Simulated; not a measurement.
# VO2: field gradients as cell or settings change, part 2 of 4

More tests of how the quadrupolar parameters of VO2 respond to changes of cell, atoms or settings. The cell is an entry of the Crystallography Open Database (COD). Its positions were relaxed in an earlier run. Planned: z stretched by -3 %, ions relaxed; z stretched by -2 %, ions relaxed; z stretched by -1 %, ions relaxed; z stretched by +1 %, ions relaxed.

DFT, PBE, plane-wave PAW, default files, scalar-relativistic. Earlier steps stand in the parts before.

## Step 3: Z stretched by -2 %, ions relaxed

input.yaml reads:

```yaml
crystal:
  lattice:
    - [6.015, -1.8465, 0.0]
    - [6.015, 1.8465, 0.0]
    - [-1.7803600742, 0.0, 6.0448381263]
  atoms:
    - { symbol: V, position: [0.8039411142, 0.8039411142, 0.7220041174], spin: 1.0 }
    - { symbol: V, position: [0.1960588858, 0.1960588858, 0.2779958826], spin: 1.0 }
    - { symbol: V, position: [0.9005390809, 0.9005390809, 0.2973193573], spin: 1.0 }
    - { symbol: V, position: [0.0994609191, 0.0994609191, 0.7026806427], spin: 1.0 }
    - { symbol: O, position: [0.6349626456, 0.6349626456, 0.7046689669] }
    - { symbol: O, position: [0.3650373544, 0.3650373544, 0.2953310331] }
    - { symbol: O, position: [0.8627947944, 0.8627947944, 0.9933525006] }
    - { symbol: O, position: [0.1372052056, 0.1372052056, 0.0066474994] }
    - { symbol: O, position: [0.9407217079, 0.9407217079, 0.6319640941] }
    - { symbol: O, position: [0.0592782921, 0.0592782921, 0.3680359059] }
    - { symbol: O, position: [0.7334699262, 0.7334699262, 0.3421015627] }
    - { symbol: O, position: [0.2665300738, 0.2665300738, 0.6578984373] }
magnetization:
  spin_polarized: true
kpoints:
  mp_grid: { grid: [10, 10, 6] }
scf:
  occupations: { method: fermi_dirac, width: 0.05 }
hamiltonian:
  xc: pbe
  pseudopotentials: { kind: paw }
output:
  forces: true
  stress: true
  populations: true
  efg:
    quadrupole_moments_barn: { V: -0.052, O: -0.02558 }
    contact_densities: true
relax:
  f_tol: 0.02
  max_steps: 60
```

Started as:

```bash
$ dft run input.yaml --threads 4 --pin off --max-ram 8192MiB --backend cpu --events-out ev --progress --plain --runs-dir out
```

The program printed:

```text
Warning: output.stress: scf.convergence.dr2_threshold = 1e-7 eV (the SCF's general default) is looser than the 1.2e-9 eV advised for a printed stress (1e-10 eV for each atom of the cell: 12). What an SCF threshold leaves in a stress goes as its square root, and in the free energy as the threshold itself, and one threshold admits the most on a small cell: of the crystals measured, under no hybrid functional and no lock of the moments, on runs that ended without the residual-converged pass, on stresses that held no estimate of that error, the worst erred by over 100 MPa in a component at 1e-7 eV an atom and by under 5 at 1e-10. Every solve of this run answers to scf.convergence.dr2_threshold, and the tensor of one is reported: a single SCF on the reported geometry and on this run's grids (its basis.xc_grid and basis.ecutrho_ratio typed), with scf.convergence.dr2_threshold at 1.2e-9 eV or tighter, prints it and tightens no other solve. Else set scf.convergence.dr2_threshold to 1.2e-9 eV or tighter. The threshold is an SCF's pass mark: one that does not reach it within its budget of iterations ends unconverged, or closes short of it on a stop that the run arms, and scf.convergence.dr2_threshold's page says what that costs each kind of run
Warning: RAYON_NUM_THREADS=4 ignored (pool sized by the plan → 4); use --threads N
Engine: dft, x86_64-unknown-linux-gnu
Pseudopotentials: kind: paw
Pseudopotential: V, paw, valence charge 13, recommended cutoff 420 eV (normal), V.paw
Pseudopotential: O, paw, valence charge 6, recommended cutoff 420 eV (normal), O.paw
Functional definition: PBE
  parameter kappa = 0.804
  parameter beta = 0.06672455060314922
  exchange = pbe_x(kappa = kappa, mu = beta*pi^2/3)
  correlation = pbe_c(beta = beta)
Crystal: 12 atoms, lattice volume = 134.276 Å³
Basis set: ecut = 420 eV, 2631 PW (Γ), exchange–correlation on 90×90×90 points (8 copies of the dense FFT grid, shifted against one another)
Bands: 64, of which v1, the nominal top of the filled ones, is band 50 counted from 1 (49 counted from 0)
Symmetry: 4 space group operations
Space group: C2/m (ITA 12), of the structure as read, at distance tolerance 5.1e-5 Å
Magnetic group: BNS 12.58 (UNI 65), of the structure as read, at distance tolerance 5.1e-5 Å
k-points: 172 of 600
Non-local potential: V, projectors of the file, l = 0: 3, l = 1: 2, l = 2: 3, l = 3: 1
Non-local potential: O, projectors of the file, l = 0: 2, l = 1: 2, l = 2: 1
PAW form: soft (Blöchl's): semilocal exchange-correlation on the pseudo side does not see the compensation charge
PAW one-centre angular grid: V, 590 points (default); XC on 64 Gauss nodes
PAW one-centre angular grid: O, 110 points (default); XC on 64 Gauss nodes
Initial density: superposition of atomic densities (chi_scale 0.1, normalization cell, long waves kept (reshape's long-wave potential 0.08 eV rms))
Starting moments: Σ|m| = 4 μB on 4 of 12 sites
Initial wavefunctions: pseudopotential atomic-orbital guess
Functional: x = pbe(κ = 0.804, μ = 0.2195149727645171), c = pbe(β = 0.06672455060314922)
SCF iter   1: F=—  HF=-16198.681657 eV  |F-HF|=—  |Δ(HF+E_count)|=         —  Δρ=3.33e-2 (↑3.33e-2 ↓3.23e-2)  dr2=4.94e0  dr2_m=3.09e-1  M=3.983 μB ∫|m|=4.431 μB  β_m=0.30  ethr=3.10e-3  ⟨swp⟩=5.5  Hψ=74635  notcnv=0
Mixer restart at iter 1: flushing history
preconditioner: auto → Kerker (q_TF=auto, 2.598 Å⁻¹)  [metal: Δε(μ)=0.001 eV  Ē_g=10.168 eV  σ=0.050 eV  W_gap=0.01  n_scr=38 (ndim 8)  ℏωp=26.4 eV  f_vac=0.051  D(μ)=6.90/eV (n_scr^D=60)]
spin=Collinear: Kerker preconditioning applied to the charge; magnetization (m = ρ↑ − ρ↓) channel mixes plain (no charge-response kernel on spin).
SCF iter   2: F=—  HF=-16197.428323 eV  |F-HF|=—  |Δ(HF+E_count)|=    1.25e0  Δρ=2.61e-2 (↑2.61e-2 ↓2.16e-2)  dr2=2.99e0  dr2_m=1.79e-1  M=3.996 μB ∫|m|=4.553 μB  β_m=0.57  ethr=3.10e-3  ⟨swp⟩=2.0  Hψ=28978  notcnv=0  defer=676
SCF iter   3: F=—  HF=-16197.971411 eV  |F-HF|=—  |Δ(HF+E_count)|=   5.43e-1  Δρ=1.02e-2 (↑1.02e-2 ↓9.51e-3)  dr2=1.06e0  dr2_m=1.68e-2  M=4.000 μB ∫|m|=4.767 μB  β_m=0.71  ethr=2.99e-3  ⟨swp⟩=2.0  Hψ=34653  notcnv=0  defer=676
SCF iter   4: F=—  HF=-16197.692210 eV  |F-HF|=—  |Δ(HF+E_count)|=   2.79e-1  Δρ=4.78e-3 (↑4.78e-3 ↓4.41e-3)  dr2=3.10e-1  dr2_m=1.49e-3  M=4.000 μB ∫|m|=4.920 μB  β_m=0.85  ethr=1.06e-3  ⟨swp⟩=3.0  Hψ=41149  notcnv=0  defer=738
SCF iter   5: F=—  HF=-16197.717175 eV  |F-HF|=—  |Δ(HF+E_count)|=   2.50e-2  Δρ=5.19e-3 (↑5.19e-3 ↓3.82e-3)  dr2=1.24e-1  dr2_m=1.27e-3  M=4.000 μB ∫|m|=4.927 μB  β_m=0.89  ethr=3.10e-4  ⟨swp⟩=2.1  Hψ=35228  notcnv=0  defer=749
SCF iter   6: F=—  HF=-16197.733224 eV  |F-HF|=—  |Δ(HF+E_count)|=         —  Δρ=1.93e-3 (↑1.74e-3 ↓1.93e-3)  dr2=3.44e-2  dr2_m=1.87e-4  M=4.000 μB ∫|m|=4.903 μB  β_m=0.89  ethr=1.24e-4  ⟨swp⟩=2.0  Hψ=36888  notcnv=0  defer=749
Mixer restart at iter 6: flushing history
SCF iter   7: F=—  HF=-16197.741601 eV  |F-HF|=—  |Δ(HF+E_count)|=   8.38e-3  Δρ=1.11e-3 (↑1.11e-3 ↓9.79e-4)  dr2=1.77e-2  dr2_m=6.42e-5  M=4.000 μB ∫|m|=4.902 μB  β_m=0.95  ethr=3.44e-5  ⟨swp⟩=2.1  Hψ=35918  notcnv=0  defer=724
SCF iter   8: F=—  HF=-16197.744952 eV  |F-HF|=—  |Δ(HF+E_count)|=   3.35e-3  Δρ=6.41e-4 (↑6.41e-4 ↓6.03e-4)  dr2=9.50e-3  dr2_m=1.78e-5  M=4.000 μB ∫|m|=4.897 μB  β_m=0.97  ethr=1.77e-5  ⟨swp⟩=2.2  Hψ=35022  notcnv=0  defer=739
SCF iter   9: F=—  HF=-16197.748613 eV  |F-HF|=—  |Δ(HF+E_count)|=   3.66e-3  Δρ=4.29e-4 (↑4.29e-4 ↓2.37e-4)  dr2=8.88e-4  dr2_m=3.48e-5  M=4.000 μB ∫|m|=4.891 μB  β_m=0.93  ethr=9.50e-6  ⟨swp⟩=2.0  Hψ=32840  notcnv=0  defer=731
SCF iter  10: F=—  HF=-16197.748829 eV  |F-HF|=—  |Δ(HF+E_count)|=   2.16e-4  Δρ=5.18e-4 (↑5.18e-4 ↓1.24e-4)  dr2=5.49e-4  dr2_m=7.59e-5  M=4.000 μB ∫|m|=4.889 μB  β_m=0.85  ethr=8.88e-7  ⟨swp⟩=2.0  Hψ=36858  notcnv=0  defer=736
SCF iter  11: F=—  HF=-16197.748874 eV  |F-HF|=—  |Δ(HF+E_count)|=   4.49e-5  Δρ=1.76e-4 (↑1.76e-4 ↓7.10e-5)  dr2=1.22e-4  dr2_m=7.65e-6  M=4.000 μB ∫|m|=4.890 μB  β_m=0.92  ethr=5.49e-7  ⟨swp⟩=2.3  Hψ=31851  notcnv=0  defer=730
SCF iter  12: F=—  HF=-16197.748872 eV  |F-HF|=—  |Δ(HF+E_count)|=   1.68e-6  Δρ=1.00e-4 (↑1.00e-4 ↓3.57e-5)  dr2=2.14e-5  dr2_m=3.00e-6  M=4.000 μB ∫|m|=4.890 μB  β_m=0.96  ethr=1.22e-7  ⟨swp⟩=2.0  Hψ=29959  notcnv=0  defer=730
SCF iter  13: F=—  HF=-16197.748878 eV  |F-HF|=—  |Δ(HF+E_count)|=   5.89e-6  Δρ=5.74e-5 (↑5.74e-5 ↓1.93e-5)  dr2=8.39e-6  dr2_m=8.23e-7  M=4.000 μB ∫|m|=4.890 μB  β_m=0.98  ethr=2.14e-8  ⟨swp⟩=2.0  Hψ=30334  notcnv=0  defer=730
SCF iter  14: F=—  HF=-16197.748879 eV  |F-HF|=—  |Δ(HF+E_count)|=   1.29e-6  Δρ=6.30e-5 (↑6.30e-5 ↓1.57e-5)  dr2=1.07e-5  dr2_m=9.06e-7  M=4.000 μB ∫|m|=4.891 μB  β_m=0.99  ethr=8.39e-9  ⟨swp⟩=2.0  Hψ=35365  notcnv=0  defer=730
SCF iter  15: F=-16197.748870 eV  HF=-16197.748879 eV  |F-HF|=9.32e-6  |Δ(HF+E_count)|=   5.75e-8  Δρ=5.99e-5 (↑5.99e-5 ↓9.24e-6)  dr2=9.97e-6  dr2_m=8.28e-7  M=4.000 μB ∫|m|=4.891 μB  ethr=8.39e-9  ⟨swp⟩=2.0  Hψ=57635  notcnv=0
SCF 1 converged in 15 iterations: F = -16197.748870 eV  dr2 = 9.97e-6
relax step   1: F+E_penalty+E_count = -16197.74886976 eV  Δ(F+E_penalty+E_count) = +0.000e0 eV  max|allowed force component| = 1.195e0 eV/Å  Δτ_max = 0.0000 Å  (15 SCF iters, dr2 threshold 1.00e-5 eV, accepted)
[... from here on, the SCF cycles and remarks between the steps are left out ...]
relax step   2: F+E_penalty+E_count = -16197.77923527 eV  Δ(F+E_penalty+E_count) = -3.037e-2 eV  max|allowed force component| = 6.128e-1 eV/Å  Δτ_max = 0.0125 Å  (9 SCF iters, dr2 threshold 8.93e-5 eV, accepted)
relax step   3: F+E_penalty+E_count = -16197.79185649 eV  Δ(F+E_penalty+E_count) = -1.262e-2 eV  max|allowed force component| = 9.582e-2 eV/Å  Δτ_max = 0.0169 Å  (10 SCF iters, dr2 threshold 2.35e-5 eV, accepted)
relax step   4: F+E_penalty+E_count = -16197.79343788 eV  Δ(F+E_penalty+E_count) = -1.581e-3 eV  max|allowed force component| = 1.177e-1 eV/Å  Δτ_max = 0.0144 Å  (11 SCF iters, dr2 threshold 5.74e-7 eV, accepted)
relax step   5: F+E_penalty+E_count = -16197.79543025 eV  Δ(F+E_penalty+E_count) = -1.992e-3 eV  max|allowed force component| = 5.901e-2 eV/Å  Δτ_max = 0.0053 Å  (9 SCF iters, dr2 threshold 8.65e-7 eV, accepted)
relax step   6: F+E_penalty+E_count = -16197.79625141 eV  Δ(F+E_penalty+E_count) = -8.212e-4 eV  max|allowed force component| = 1.841e-2 eV/Å  Δτ_max = 0.0136 Å  (12 SCF iters, dr2 threshold 8.76e-7 eV, accepted)
relax step   7: F+E_penalty+E_count = -16197.79625141 eV  Δ(F+E_penalty+E_count) = +5.459e-9 eV  max|allowed force component| = 1.843e-2 eV/Å  Δτ_max = 0.0000 Å  (2 SCF iters, accepted)
NSCF: frozen V_eff on 172 k-points
the band table was solved once a step of the walk had ended and its energy, with any forces and stress, was formed, with the checks that follow a solve (91843 applications of the Hamiltonian). They found nothing against the state; the energy, forces and stress were not computed again (output.eigenvalues in the input reference)
SCF converged after 2 iterations
Magnetization: 4.0000 μB (52.0000 up, 48.0000 down)
Absolute magnetization: 4.9433 μB (∫|ρ↑−ρ↓|, with the PAW one-centre terms)
Spin contamination: 0.0726 ħ² per cell (⟨S²⟩ above its minimum at these occupations)
Per-site moments (μB) at R_I (Å): [(0.6962253284656349, 0.6995857917731636), (0.6962253284656347, 0.6995857917731634), (0.8558031241763271, 0.7492708327741537), (0.8558031241763291, 0.7492708327741558), (-0.04587022235955199, 0.7815682110470789), (-0.04587022235955183, 0.7815682110470791), (-0.0956246876631228, 0.6995857917731636), (-0.09562468766312276, 0.6995857917731634), (-0.04663679868555328, 0.7492708327741558), (-0.04663679868555371, 0.7492708327741537), (-0.014125080815893152, 0.7879352978492445), (-0.014125080815892923, 0.7879352978492448)]
Free energy (F): -16197.796251 eV
Harris-Foulkes:  -16197.796251 eV  (|F-HF|=7.79e-9)
Internal energy: -16197.753548 eV  (E = F + TS)
E sigma→0 (E₀):  -16197.774899 eV
Entropy (-TS):   -0.042704 eV (-3.559 meV/atom)
Fermi energy:    9.319514 eV
--- Per-component energies (eV) ---
  E_band       = -1078.681012
  E_kinetic    = 2743.068954
  E_local      = -9076.737893  (includes V_loc(G=0)·N_el)
  E_nonlocal   = 187.504335
  E_hartree    = 3769.931966
  E_xc         = -1110.378005
  E_vxc        = -1412.367581  (∫ρ·V_xc dr)
  E_paw        = -5706.141707  (= ΣΔE_a)
  E_vpaw       = -1060.035288  (= ΣTr[D̂ρ^β])
  E_aug_tail   = 0.020636  (compensation charges beyond the density's cutoff)
  E_ewald      = -7005.021834
  E_smearing   = -0.042704  (= −TS)
  E_closure    = -0.000000  (closes the sum)
  Σ components = -16197.796251   (vs F -16197.796251, Δ=0.00e0)
--- Forces (eV/Å), atoms counted from 1 ---
  atom   1  V      0.00865535    -0.00000000     0.01242454
  atom   2  V     -0.00865535     0.00000000    -0.01242454
  atom   3  V      0.00666724    -0.00000000     0.01725783
  atom   4  V     -0.00666724     0.00000000    -0.01725783
  atom   5  O      0.00312939     0.00000000    -0.00807172
  atom   6  O     -0.00312939    -0.00000000     0.00807172
  atom   7  O     -0.00877279     0.00000000    -0.01842747
  atom   8  O      0.00877279    -0.00000000     0.01842747
  atom   9  O      0.01300756     0.00000000     0.00612802
  atom  10  O     -0.01300756    -0.00000000    -0.00612802
  atom  11  O      0.01196246     0.00000000     0.00542383
  atom  12  O     -0.01196246    -0.00000000    -0.00542383
  max |Σ_I F_I| component: 1.73e-18 eV/Å
--- Stress (GPa, compression-positive) ---
        2.314474       0.000000      -0.872706
        0.000000       4.064162      -0.000000
       -0.872705      -0.000000       5.495135
  P = ⅓ Tr σ = 3.9579 GPa (39.579 kbar)
--- PAW observables at the nuclei: V_zz in 10²¹ V/m², potentials from the cell's mean, atoms counted from 1 ---
  atom   1  V  V_zz =    +1.789453   η = 0.7222   by run symmetry: allowed   C_q = -2.2500 MHz
            electrostatic potential = -2688.654023 V   contact ρ = 66010.437657 e/Å³   contact ρ_s (e/Å³): all electrons -0.715858, valence +0.985882
  atom   2  V  V_zz =    +1.789453   η = 0.7222   by run symmetry: allowed   C_q = -2.2500 MHz
            electrostatic potential = -2688.654023 V   contact ρ = 66010.437657 e/Å³   contact ρ_s (e/Å³): all electrons -0.715858, valence +0.985882
  atom   3  V  V_zz =    +2.268649   η = 0.2552   by run symmetry: allowed   C_q = -2.8525 MHz
            electrostatic potential = -2688.721610 V   contact ρ = 66008.719375 e/Å³   contact ρ_s (e/Å³): all electrons -0.783929, valence +1.170183
  atom   4  V  V_zz =    +2.268649   η = 0.2552   by run symmetry: allowed   C_q = -2.8525 MHz
            electrostatic potential = -2688.721610 V   contact ρ = 66008.719375 e/Å³   contact ρ_s (e/Å³): all electrons -0.783929, valence +1.170183
  atom   5  O  V_zz =    -2.829807   η = 0.9335   by run symmetry: allowed   C_q = +1.7503 MHz
            electrostatic potential = -623.011894 V   contact ρ = 2157.577393 e/Å³   contact ρ_s (e/Å³): all electrons -0.057862, valence -0.136555
  atom   6  O  V_zz =    -2.829807   η = 0.9335   by run symmetry: allowed   C_q = +1.7503 MHz
            electrostatic potential = -623.011894 V   contact ρ = 2157.577393 e/Å³   contact ρ_s (e/Å³): all electrons -0.057862, valence -0.136555
  atom   7  O  V_zz =    +0.905470   η = 0.9517   by run symmetry: allowed   C_q = -0.5601 MHz
            electrostatic potential = -622.748050 V   contact ρ = 2159.094026 e/Å³   contact ρ_s (e/Å³): all electrons -0.206815, valence -0.376954
  atom   8  O  V_zz =    +0.905470   η = 0.9517   by run symmetry: allowed   C_q = -0.5601 MHz
            electrostatic potential = -622.748050 V   contact ρ = 2159.094026 e/Å³   contact ρ_s (e/Å³): all electrons -0.206815, valence -0.376954
  atom   9  O  V_zz =    +2.031937   η = 0.4096   by run symmetry: allowed   C_q = -1.2568 MHz
            electrostatic potential = -622.787720 V   contact ρ = 2157.630785 e/Å³   contact ρ_s (e/Å³): all electrons -0.151677, valence -0.231969
  atom  10  O  V_zz =    +2.031937   η = 0.4096   by run symmetry: allowed   C_q = -1.2568 MHz
            electrostatic potential = -622.787720 V   contact ρ = 2157.630785 e/Å³   contact ρ_s (e/Å³): all electrons -0.151677, valence -0.231969
  atom  11  O  V_zz =    +2.656317   η = 0.4750   by run symmetry: allowed   C_q = -1.6430 MHz
            electrostatic potential = -622.791178 V   contact ρ = 2157.015303 e/Å³   contact ρ_s (e/Å³): all electrons -0.020158, valence -0.046321
  atom  12  O  V_zz =    +2.656317   η = 0.4750   by run symmetry: allowed   C_q = -1.6430 MHz
            electrostatic potential = -622.791178 V   contact ρ = 2157.015303 e/Å³   contact ρ_s (e/Å³): all electrons -0.020158, valence -0.046321
--- Band table (eV; the first three rows and the last of 344) ---
  k-point 0 ↑: bands = ["-56.7753", "-56.7669", "-56.7336", "-56.7248", "-30.8062", "-30.7417", "-30.7099", "-30.6677", "-30.6079", "-30.5877", "-30.5587", "-30.5440", "-30.5378", "-30.5338", "-30.5248", "-30.5048", "-10.9308", "-10.0256", "-9.6637", "-9.5561", "-9.3889", "-9.3021", "-9.2724", "-9.1497", "2.1838", "2.3799", "2.5888", "2.7441", "2.9432", "2.9580", "3.3662", "3.3903", "3.6888", "4.0923", "4.3483", "4.6123", "4.7694", "5.1861", "5.2264", "5.2905", "5.3432", "5.6193", "5.7555", "5.8874", "5.9082", "6.1173", "6.5689", "6.7223", "8.4328", "8.7329", "8.9715", "9.2059", "9.2402", "9.4748", "10.2860", "10.4123", "10.4485", "10.6093", "10.7895", "11.0140", "11.2236", "11.6573", "11.9937", "12.1175"]
[... 3 lines left out ...]
--- Relaxed structure (7 steps of the walk, 7 accepted, 0 SCFs on fresh bases) ---
  F+E_penalty+E_count = -16197.79625141 eV   max|allowed force component| = 1.843e-2 eV/Å
  atoms:
    - { symbol: V, position: [0.8010464687032728, 0.8010464687032728, 0.7155629278660285] }
    - { symbol: V, position: [0.19895353129672724, 0.19895353129672724, 0.2844370721339715] }
    - { symbol: V, position: [0.9016391016540614, 0.9016391016540614, 0.2964279552003932] }
    - { symbol: V, position: [0.09836089834593896, 0.09836089834593896, 0.7035720447996067] }
    - { symbol: O, position: [0.633522559860877, 0.633522559860877, 0.7026375193834663] }
    - { symbol: O, position: [0.36647744013912315, 0.36647744013912315, 0.29736248061653375] }
    - { symbol: O, position: [0.8616975431478159, 0.8616975431478159, 0.9934220327275114] }
    - { symbol: O, position: [0.13830245685218412, 0.13830245685218412, 0.006577967272488604] }
    - { symbol: O, position: [0.9412384639441683, 0.9412384639441683, 0.6360313038278378] }
    - { symbol: O, position: [0.058761536055831676, 0.05876153605583168, 0.36396869617216215] }
    - { symbol: O, position: [0.7348899252492603, 0.7348899252492603, 0.3449319430936576] }
    - { symbol: O, position: [0.26511007475073955, 0.26511007475073955, 0.6550680569063423] }
--- Löwdin populations: 12 sites ---
  site symbol       q [e]    m [muB]
     0      V     11.6692     1.0421
     1      V     11.6692     1.0421
     2      V     11.6677     1.2015
     3      V     11.6677     1.2015
     4      O      6.6582    -0.0565
     5      O      6.6582    -0.0565
     6      O      6.4926    -0.1298
     7      O      6.4926    -0.1298
     8      O      6.6299    -0.0613
     9      O      6.6299    -0.0613
    10      O      6.7218    -0.0152
    11      O      6.7218    -0.0152
  spilling = 0.003208 (of n_electrons = 100.000000)
```

It took 1.8 min on 4 threads of AMD EPYC 9R45 (Zen 5), shared host; peak memory 2.6 GiB.

Relaxation path:

| step | energy change (eV) | largest force component (eV/Å) |
| --- | --- | --- |
| 1 | 0.0000 | 1.195 |
| 2 | -0.0304 | 0.613 |
| 3 | -0.0430 | 0.096 |
| 4 | -0.0446 | 0.118 |
| 5 | -0.0466 | 0.059 |
| 6 | -0.0474 | 0.018 |
| 7 | -0.0474 | 0.018 |

Largest displacement: 0.045 Å (atom 2 and its like, V); mean 0.023 Å.

State: no gap over 0.1 eV on the mesh, largest force 0.020 eV/Å, pressure 4.0 GPa, net moment 4.00 μB.

What changed since step 2 (V_zz in 10²¹ V/m²):

| site | atoms | V_zz, step 2 | V_zz, step 3 | η, step 2 | η, step 3 | m, step 2 (μB) | m, step 3 (μB) |
| --- | --- | --- | --- | --- | --- | --- | --- |
| V1 | 1, 2 | 1.30 | 1.79 | 0.75 | 0.72 | 0.71 | 0.70 |
| V3 | 3, 4 | 2.38 | 2.27 | 0.39 | 0.26 | 0.83 | 0.86 |
| O5 | 5, 6 | -2.88 | -2.83 | 0.95 | 0.93 | -0.04 | -0.05 |
| O7 | 7, 8 | 0.84 | 0.91 | 0.80 | 0.95 | -0.10 | -0.10 |
| O9 | 9, 10 | 1.99 | 2.03 | 0.44 | 0.41 | -0.05 | -0.05 |
| O11 | 11, 12 | 2.56 | 2.66 | 0.47 | 0.48 | -0.01 | -0.01 |

The sizes of the gradients above 0.15 moved by 4 % in the median, 37 % at the site that moves most (small gradients counted from 0.15; V1, 1.30 to 1.79).

(Part 2 of 4 ends here.)
